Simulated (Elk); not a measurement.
# Band table of NiPt

```
Ni Pt
1.0
     2.70994    0.00000    0.00000
     0.00000    2.70994    0.00000
     0.00000    0.00000    3.57832
Ni Pt
1 1
Direct
  0.50000 0.50000 0.50000
  0.00000 0.00000 0.00000
```

Atoms are numbered in the order listed.

The cell is the one relaxed in the Materials Project (mp-945), not relaxed further here; entries there can be hypothetical.

Runs of this kind can end on a higher state of the open shell or of the magnetic order, so this needn't be the ground state of the method.

Spin–orbit coupling is left out, though it moves levels of the heavy atoms by tenths of an eV or more.

The calculation used DFT, PBE, all-electron APW+lo, Dirac cores, scalar-relativistic bands (Elk 11.2.3 with local patches).

Numerical set-up: a Γ-centred 11×11×8 k mesh, Fermi–Dirac smearing of 0.0544 eV, R·Kmax = 8 on the mean sphere radius, lmax = 10, spin-polarised from start moments Ni1 up, Pt2 up, ending with a cell moment of 1.00 μB; no run of a second program bears this one out, and levels, gaps and moments can depend on Elk's basis and start.

Path points, in fractions of the reciprocal vectors: Γ (0.000, 0.000, 0.000), X (0.000, 0.500, 0.000), M (0.500, 0.500, 0.000), Z (0.000, 0.000, 0.500), R (0.000, 0.500, 0.500), A (0.500, 0.500, 0.500). Levels in eV from the Fermi level, spin up; bands 14 to 30, counted from the lowest band of the run. The gap is zero.

```
# k(1/Å) point b14 b15 b16 b17 b18 b19 b20 b21 b22 b23 b24 b25 b26 b27 b28 b29 b30
0.000 Γ -9.72 -6.09 -6.05 -3.10 -3.10 -2.17 -1.67 -1.06 -0.21 -0.08 -0.08 2.99 10.82 11.67 11.67 18.12 19.09
0.097 - -9.68 -6.06 -6.02 -3.12 -3.09 -2.17 -1.68 -1.07 -0.25 -0.22 -0.09 3.17 10.70 11.51 11.76 18.17 19.10
0.193 - -9.54 -6.01 -5.91 -3.18 -3.05 -2.14 -1.71 -1.08 -0.56 -0.36 -0.13 3.66 10.18 11.27 12.01 18.29 18.85
0.290 - -9.32 -5.92 -5.72 -3.29 -2.98 -2.10 -1.77 -1.08 -0.97 -0.54 -0.19 4.32 9.29 11.15 12.42 18.34 18.45
0.386 - -9.02 -5.81 -5.47 -3.43 -2.89 -2.06 -1.85 -1.37 -1.07 -0.76 -0.27 5.07 8.26 11.08 12.96 17.71 18.58
0.483 - -8.66 -5.67 -5.17 -3.62 -2.78 -2.04 -1.94 -1.73 -1.04 -0.99 -0.37 5.88 7.19 11.01 13.61 17.03 18.53
0.580 - -8.24 -5.51 -4.85 -3.82 -2.65 -2.06 -2.05 -2.03 -1.21 -0.95 -0.50 6.14 6.74 10.96 14.35 16.37 18.21
0.676 - -7.80 -5.33 -4.53 -4.04 -2.50 -2.26 -2.18 -2.11 -1.39 -0.79 -0.64 5.16 7.62 10.92 15.16 15.75 17.60
0.773 - -7.34 -5.14 -4.26 -4.24 -2.44 -2.33 -2.32 -2.20 -1.55 -0.80 -0.58 4.27 8.51 10.89 15.19 16.03 16.81
0.869 - -6.91 -4.93 -4.42 -4.07 -2.58 -2.44 -2.30 -2.16 -1.66 -0.98 -0.31 3.50 9.41 10.89 14.70 15.94 16.95
0.966 - -6.55 -4.72 -4.55 -3.99 -2.67 -2.54 -2.40 -1.97 -1.74 -1.16 -0.03 2.88 10.27 10.92 14.31 15.08 17.89
1.063 - -6.30 -4.64 -4.52 -4.02 -2.73 -2.60 -2.47 -1.79 -1.78 -1.34 0.21 2.44 10.95 11.00 14.05 14.33 17.67
1.159 X -6.21 -4.67 -4.42 -4.08 -2.74 -2.62 -2.50 -1.80 -1.66 -1.47 0.32 2.28 10.96 11.34 13.95 13.99 17.50
1.256 - -6.15 -4.68 -4.42 -4.15 -2.84 -2.81 -2.23 -1.77 -1.63 -1.39 0.33 2.28 10.99 11.40 13.89 13.95 17.25
1.352 - -5.98 -4.73 -4.41 -4.36 -3.09 -2.91 -1.89 -1.70 -1.55 -1.22 0.39 2.29 11.08 11.60 13.70 13.83 16.62
1.449 - -5.73 -4.79 -4.67 -4.37 -3.40 -2.85 -1.57 -1.57 -1.42 -1.02 0.48 2.30 11.22 11.91 13.35 13.63 15.81
1.546 - -5.46 -5.04 -4.88 -4.24 -3.74 -2.68 -1.41 -1.31 -1.27 -0.82 0.60 2.32 11.42 12.32 12.81 13.36 14.90
1.642 - -5.41 -5.27 -4.97 -4.07 -3.92 -2.44 -1.22 -1.09 -1.08 -0.65 0.76 2.33 11.65 12.11 12.81 13.04 13.97
1.739 - -5.75 -5.18 -5.06 -4.38 -3.39 -2.15 -1.01 -0.93 -0.88 -0.50 0.94 2.34 11.33 11.91 12.69 13.06 13.36
1.836 - -6.07 -5.17 -5.15 -4.67 -2.70 -1.82 -0.82 -0.80 -0.68 -0.37 1.11 2.33 10.51 12.12 12.26 12.33 13.95
1.932 - -6.34 -5.22 -5.18 -4.91 -1.92 -1.48 -0.73 -0.59 -0.50 -0.27 1.27 2.29 9.73 11.39 11.99 12.47 14.39
2.029 - -6.55 -5.28 -5.21 -5.11 -1.17 -1.10 -0.68 -0.41 -0.33 -0.19 1.40 2.20 9.01 10.71 11.69 12.72 13.91
2.125 - -6.71 -5.33 -5.25 -5.23 -0.91 -0.64 -0.31 -0.25 -0.20 -0.14 1.49 2.03 8.42 10.20 11.45 12.93 13.50
2.222 - -6.80 -5.36 -5.34 -5.24 -0.73 -0.62 -0.18 -0.12 -0.10 0.40 1.55 1.77 8.03 9.87 11.31 13.06 13.21
2.319 M -6.83 -5.37 -5.37 -5.24 -0.67 -0.61 -0.14 -0.09 -0.09 0.76 1.57 1.57 7.89 9.75 11.26 13.11 13.11
2.415 - -6.80 -5.35 -5.34 -5.24 -0.73 -0.62 -0.17 -0.13 -0.09 0.44 1.35 1.93 8.01 9.87 11.30 13.07 13.21
2.511 - -6.71 -5.30 -5.28 -5.23 -0.93 -0.67 -0.26 -0.24 -0.09 -0.02 0.81 2.54 8.25 10.30 11.43 12.98 13.49
2.608 - -6.57 -5.22 -5.21 -5.17 -1.30 -0.76 -0.41 -0.39 -0.37 -0.09 0.09 3.21 8.39 11.03 11.56 12.92 13.94
2.704 - -6.40 -5.20 -5.11 -5.01 -1.80 -0.94 -0.67 -0.63 -0.62 -0.47 -0.10 3.90 8.42 11.55 11.75 13.15 14.54
2.801 - -6.25 -5.19 -4.97 -4.81 -2.34 -1.46 -1.06 -0.88 -0.83 -0.58 -0.11 4.60 8.42 11.28 11.95 14.06 15.26
2.897 - -6.21 -5.14 -4.81 -4.57 -2.88 -2.05 -1.28 -1.14 -1.02 -0.65 -0.11 5.31 8.41 10.74 11.90 15.32 15.75
2.994 - -6.38 -5.03 -4.62 -4.29 -3.39 -2.48 -1.44 -1.40 -1.21 -0.72 -0.11 6.04 8.44 10.03 11.80 16.48 16.66
3.090 - -6.74 -4.92 -4.42 -3.97 -3.88 -2.70 -1.65 -1.53 -1.39 -0.79 -0.12 6.77 8.50 9.23 11.72 17.37 17.90
3.187 - -7.20 -4.92 -4.32 -4.22 -3.63 -2.71 -1.87 -1.55 -1.53 -0.86 -0.12 7.49 8.39 8.62 11.65 18.36 18.75
3.283 - -7.69 -5.03 -4.72 -4.01 -3.27 -2.55 -2.04 -1.69 -1.44 -0.92 -0.12 7.53 8.22 8.80 11.62 19.41 19.45
3.379 - -8.18 -5.22 -5.08 -3.80 -2.98 -2.32 -2.10 -1.82 -1.29 -0.97 -0.11 6.68 8.93 9.04 11.60 19.49 19.89
3.476 - -8.63 -5.44 -5.38 -3.61 -2.87 -2.09 -1.93 -1.91 -1.12 -0.96 -0.11 5.84 9.34 9.62 11.61 19.13 20.00
3.572 - -9.01 -5.64 -5.64 -3.44 -2.90 -2.02 -1.91 -1.52 -1.08 -0.78 -0.10 5.05 9.70 10.25 11.62 18.79 19.86
3.669 - -9.32 -5.84 -5.81 -3.29 -2.98 -2.09 -1.80 -1.08 -1.06 -0.56 -0.10 4.30 10.09 10.82 11.64 18.51 19.60
3.765 - -9.54 -5.98 -5.94 -3.19 -3.04 -2.14 -1.72 -1.07 -0.59 -0.37 -0.08 3.65 10.45 11.27 11.66 18.30 19.35
3.862 - -9.68 -6.06 -6.02 -3.12 -3.09 -2.17 -1.68 -1.07 -0.25 -0.23 -0.08 3.17 10.72 11.57 11.67 18.17 19.16
3.958 Γ -9.72 -6.09 -6.05 -3.10 -3.10 -2.17 -1.67 -1.06 -0.21 -0.08 -0.08 2.99 10.82 11.67 11.67 18.12 19.09
4.046 - -9.69 -6.08 -6.03 -3.09 -3.09 -2.19 -1.66 -1.08 -0.22 -0.11 -0.11 2.81 11.04 11.74 11.74 17.88 19.40
4.134 - -9.59 -6.06 -5.99 -3.05 -3.05 -2.23 -1.64 -1.12 -0.25 -0.21 -0.21 2.33 11.65 11.96 11.96 17.46 19.71
4.221 - -9.42 -6.01 -5.93 -3.00 -3.00 -2.30 -1.60 -1.18 -0.36 -0.35 -0.29 1.66 12.30 12.30 12.51 17.05 19.58
4.309 - -9.20 -5.96 -5.85 -2.92 -2.92 -2.38 -1.56 -1.27 -0.54 -0.54 -0.34 0.90 12.76 12.76 13.51 16.69 19.45
4.397 - -8.93 -5.90 -5.76 -2.82 -2.82 -2.47 -1.50 -1.37 -0.76 -0.76 -0.40 0.14 13.33 13.33 14.52 16.39 19.37
4.485 - -8.62 -5.83 -5.68 -2.69 -2.69 -2.57 -1.49 -1.43 -1.00 -1.00 -0.59 -0.47 13.98 13.98 15.39 16.14 19.51
4.573 - -8.30 -5.77 -5.61 -2.67 -2.55 -2.55 -1.63 -1.36 -1.24 -1.24 -1.20 -0.55 14.69 14.69 15.95 15.97 19.80
4.660 - -8.00 -5.71 -5.57 -2.74 -2.38 -2.38 -1.89 -1.54 -1.48 -1.48 -1.29 -0.62 15.44 15.44 15.81 16.23 19.03
4.748 - -7.78 -5.68 -5.55 -2.80 -2.21 -2.21 -2.17 -1.70 -1.70 -1.64 -1.24 -0.68 15.73 16.19 16.19 16.30 18.28
4.836 Z -7.70 -5.66 -5.55 -2.81 -2.28 -2.10 -2.10 -1.82 -1.82 -1.67 -1.22 -0.70 15.70 16.32 16.63 16.63 17.83
4.925 - -7.66 -5.64 -5.55 -2.85 -2.34 -2.14 -2.13 -1.86 -1.75 -1.56 -1.19 -0.69 15.45 16.22 16.22 16.71 17.84
5.014 - -7.55 -5.57 -5.55 -2.95 -2.46 -2.21 -2.20 -1.95 -1.59 -1.34 -1.10 -0.67 14.74 15.30 16.18 16.92 17.87
5.104 - -7.37 -5.56 -5.44 -3.04 -2.59 -2.32 -2.23 -2.09 -1.39 -1.10 -0.99 -0.65 13.85 14.18 16.21 17.28 17.92
5.193 - -7.16 -5.60 -5.24 -3.08 -2.71 -2.43 -2.27 -2.22 -1.18 -0.86 -0.85 -0.61 12.89 13.02 16.28 17.75 17.98
5.282 - -6.94 -5.69 -4.93 -3.04 -2.80 -2.55 -2.46 -2.20 -0.96 -0.71 -0.63 -0.58 11.86 11.92 16.38 18.05 18.33
5.371 - -6.75 -5.81 -4.51 -2.90 -2.89 -2.67 -2.67 -2.17 -0.74 -0.59 -0.55 -0.43 10.73 10.97 16.49 18.12 18.99
5.460 - -6.60 -5.96 -3.97 -2.95 -2.87 -2.78 -2.68 -2.14 -0.54 -0.53 -0.46 -0.27 9.62 10.07 16.61 18.18 19.28
5.549 - -6.48 -6.11 -3.34 -3.05 -2.99 -2.87 -2.42 -2.07 -0.50 -0.35 -0.34 -0.15 8.56 9.23 16.75 18.22 18.63
5.639 - -6.40 -6.26 -3.22 -3.03 -2.95 -2.64 -2.21 -1.90 -0.49 -0.25 -0.17 -0.09 7.56 8.48 16.89 18.04 18.26
5.728 - -6.38 -6.34 -3.35 -3.05 -3.02 -2.13 -1.92 -1.58 -0.47 -0.17 -0.09 -0.04 6.64 7.86 17.02 17.53 18.27
5.817 - -6.48 -6.30 -3.45 -3.06 -3.06 -2.10 -1.23 -1.23 -0.46 -0.16 -0.12 0.02 5.86 7.38 17.13 17.15 18.28
5.906 - -6.54 -6.28 -3.51 -3.09 -3.06 -2.08 -0.90 -0.65 -0.46 -0.30 -0.08 -0.01 5.30 7.07 16.90 17.20 18.28
5.995 R -6.56 -6.27 -3.53 -3.10 -3.06 -2.08 -0.70 -0.46 -0.43 -0.32 -0.14 -0.07 5.09 6.97 16.82 17.22 18.28
6.092 - -6.53 -6.21 -3.58 -3.13 -3.04 -2.06 -0.95 -0.84 -0.71 -0.14 0.24 0.37 5.10 6.96 16.81 17.19 17.94
6.188 - -6.47 -6.03 -3.73 -3.20 -2.98 -2.02 -1.41 -1.33 -0.71 -0.15 0.91 0.99 5.10 6.93 16.77 17.06 17.11
6.285 - -6.35 -5.75 -3.98 -3.33 -2.88 -1.96 -1.78 -1.78 -0.72 -0.17 1.63 1.64 5.12 6.89 16.07 16.66 16.76
6.382 - -6.20 -5.37 -4.29 -3.51 -2.73 -2.15 -2.06 -1.87 -0.73 -0.19 2.33 2.37 5.15 6.85 14.99 16.23 16.42
6.478 - -6.02 -4.92 -4.64 -3.74 -2.54 -2.45 -2.27 -1.76 -0.74 -0.22 3.04 3.12 5.20 6.80 13.91 15.49 16.05
6.575 - -5.82 -4.98 -4.45 -3.99 -2.68 -2.43 -2.29 -1.65 -0.75 -0.23 3.78 3.89 5.28 6.77 12.88 14.61 15.55
6.672 - -5.61 -5.30 -4.24 -3.99 -2.86 -2.57 -1.99 -1.54 -0.76 -0.20 4.55 4.64 5.40 6.76 11.93 13.66 14.95
6.768 - -5.58 -5.40 -4.47 -3.60 -3.00 -2.69 -1.70 -1.46 -0.75 -0.09 5.34 5.36 5.59 6.79 11.06 12.68 13.59
6.865 - -5.80 -5.21 -4.66 -3.29 -3.10 -2.77 -1.49 -1.41 -0.73 0.13 5.88 6.04 6.16 6.86 10.29 11.69 12.14
6.961 - -5.96 -5.06 -4.81 -3.17 -3.07 -2.83 -1.40 -1.39 -0.70 0.43 6.30 6.61 6.97 7.00 9.67 10.72 10.79
7.058 - -6.07 -4.96 -4.89 -3.23 -2.93 -2.87 -1.39 -1.37 -0.68 0.67 6.83 7.02 7.08 7.86 9.24 9.66 9.78
7.155 A -6.10 -4.92 -4.92 -3.24 -2.88 -2.88 -1.39 -1.37 -0.67 0.77 7.14 7.17 7.17 8.54 9.07 9.07 9.12
7.251 - -6.06 -4.94 -4.91 -3.22 -2.91 -2.89 -1.38 -1.37 -0.68 0.67 6.60 7.04 7.30 7.97 9.11 9.60 9.84
7.347 - -5.97 -4.99 -4.87 -3.18 -2.99 -2.92 -1.39 -1.38 -0.71 0.42 5.59 6.50 7.68 7.75 9.21 10.28 10.90
7.444 - -5.80 -5.06 -4.81 -3.12 -3.10 -2.97 -1.43 -1.40 -0.76 0.06 4.55 5.71 7.92 8.25 9.39 10.70 12.02
7.540 - -5.59 -5.15 -4.73 -3.26 -3.05 -3.03 -1.52 -1.42 -0.82 -0.33 3.60 4.90 8.25 8.95 9.62 10.92 13.18
7.637 - -5.33 -5.24 -4.62 -3.44 -3.18 -2.94 -1.67 -1.46 -0.90 -0.71 2.78 4.14 8.68 9.73 9.91 11.05 14.37
7.733 - -5.32 -5.05 -4.50 -3.67 -3.36 -2.85 -1.86 -1.51 -1.03 -0.98 2.11 3.43 9.20 10.26 10.56 11.17 15.59
7.830 - -5.38 -4.82 -4.35 -3.90 -3.60 -2.78 -2.05 -1.58 -1.29 -1.08 1.57 2.78 9.79 10.65 11.31 11.40 16.83
7.926 - -5.44 -4.84 -4.20 -3.95 -3.88 -2.72 -2.20 -1.63 -1.48 -1.19 1.13 2.17 10.44 11.08 11.52 12.25 18.07
8.023 - -5.47 -5.20 -4.19 -4.03 -3.74 -2.69 -2.26 -1.65 -1.60 -1.29 0.78 1.61 11.15 11.55 11.79 13.07 19.19
8.119 - -5.67 -5.49 -4.49 -3.85 -3.48 -2.69 -2.24 -1.68 -1.64 -1.40 0.46 1.10 11.90 12.05 12.16 13.85 19.74
8.215 - -6.14 -5.51 -4.78 -3.66 -3.24 -2.70 -2.13 -1.74 -1.61 -1.51 0.17 0.61 12.59 12.63 12.67 14.57 19.52
8.312 - -6.59 -5.51 -5.04 -3.48 -3.03 -2.68 -1.98 -1.77 -1.63 -1.55 -0.10 0.16 13.15 13.21 13.46 15.20 19.12
8.408 - -6.97 -5.52 -5.26 -3.30 -2.85 -2.63 -1.83 -1.79 -1.75 -1.51 -0.34 -0.26 13.73 13.90 14.24 15.73 18.74
8.505 - -7.28 -5.53 -5.43 -3.13 -2.67 -2.54 -1.87 -1.81 -1.73 -1.47 -0.65 -0.52 14.34 14.69 14.98 16.13 18.41
8.601 - -7.51 -5.56 -5.54 -2.97 -2.50 -2.39 -1.98 -1.82 -1.72 -1.48 -0.98 -0.64 14.93 15.53 15.63 16.42 18.13
8.698 - -7.65 -5.64 -5.55 -2.86 -2.35 -2.21 -2.06 -1.82 -1.78 -1.57 -1.17 -0.69 15.46 16.12 16.29 16.58 17.92
8.794 Z -7.70 -5.66 -5.55 -2.81 -2.28 -2.10 -2.10 -1.82 -1.82 -1.67 -1.22 -0.70 15.70 16.32 16.63 16.63 17.83
8.885 - -7.71 -5.65 -5.55 -2.83 -2.28 -2.17 -2.17 -1.79 -1.75 -1.56 -1.21 -0.69 15.51 16.15 16.35 16.47 18.05
8.976 - -7.73 -5.63 -5.54 -2.90 -2.31 -2.29 -2.25 -1.75 -1.67 -1.24 -1.18 -0.64 14.70 15.78 16.16 16.23 18.53
9.067 - -7.75 -5.61 -5.48 -3.00 -2.46 -2.30 -2.27 -1.74 -1.59 -1.16 -0.76 -0.56 13.55 15.42 15.86 16.22 18.80
9.158 - -7.78 -5.60 -5.35 -3.15 -2.61 -2.31 -2.25 -1.77 -1.50 -1.17 -0.45 -0.18 12.31 15.04 15.62 16.23 18.68
9.248 - -7.79 -5.59 -5.17 -3.31 -2.73 -2.31 -2.20 -1.81 -1.42 -1.20 -0.34 0.51 11.05 14.67 15.45 16.18 18.42
9.339 - -7.77 -5.58 -4.95 -3.48 -2.82 -2.31 -2.14 -1.87 -1.33 -1.25 -0.25 1.28 9.81 14.31 15.37 16.01 18.26
9.430 - -7.72 -5.55 -4.70 -3.65 -2.88 -2.32 -2.10 -1.92 -1.30 -1.24 -0.21 2.12 8.61 13.94 15.40 15.69 18.33
9.521 - -7.62 -5.51 -4.46 -3.80 -2.91 -2.34 -2.07 -1.98 -1.37 -1.13 -0.21 3.02 7.50 13.57 15.31 15.53 18.57
9.612 - -7.49 -5.45 -4.30 -3.87 -2.91 -2.36 -2.07 -2.04 -1.43 -0.99 -0.27 3.91 6.51 13.19 14.93 15.77 18.94
9.703 - -7.31 -5.38 -4.28 -3.81 -2.88 -2.40 -2.11 -2.09 -1.50 -0.82 -0.38 4.53 5.95 12.78 14.61 16.13 18.46
9.794 - -7.09 -5.29 -4.35 -3.71 -2.83 -2.45 -2.17 -2.12 -1.56 -0.61 -0.53 4.22 6.49 12.36 14.36 16.58 17.85
9.885 - -6.85 -5.18 -4.41 -3.65 -2.76 -2.51 -2.26 -2.11 -1.61 -0.71 -0.38 3.59 7.51 11.96 14.19 17.12 17.20
9.976 - -6.61 -5.05 -4.45 -3.68 -2.70 -2.60 -2.35 -2.07 -1.66 -0.92 -0.13 3.05 8.61 11.60 14.08 16.40 17.74
10.066 - -6.40 -4.90 -4.47 -3.79 -2.67 -2.65 -2.43 -1.98 -1.69 -1.14 0.09 2.63 9.72 11.32 14.01 15.44 17.91
10.157 - -6.26 -4.74 -4.45 -3.96 -2.73 -2.63 -2.48 -1.86 -1.69 -1.34 0.25 2.37 10.68 11.18 13.98 14.47 17.60
10.248 X -6.21 -4.67 -4.42 -4.08 -2.74 -2.62 -2.50 -1.80 -1.66 -1.47 0.32 2.28 10.96 11.34 13.95 13.99 17.50
```

The Elk run behind this (2 atoms in its input) needed 10 min on one thread of AMD EPYC 7R13 (Zen 3). Launch command: `OMP_NUM_THREADS=1 elk`. The host was shared with other jobs.
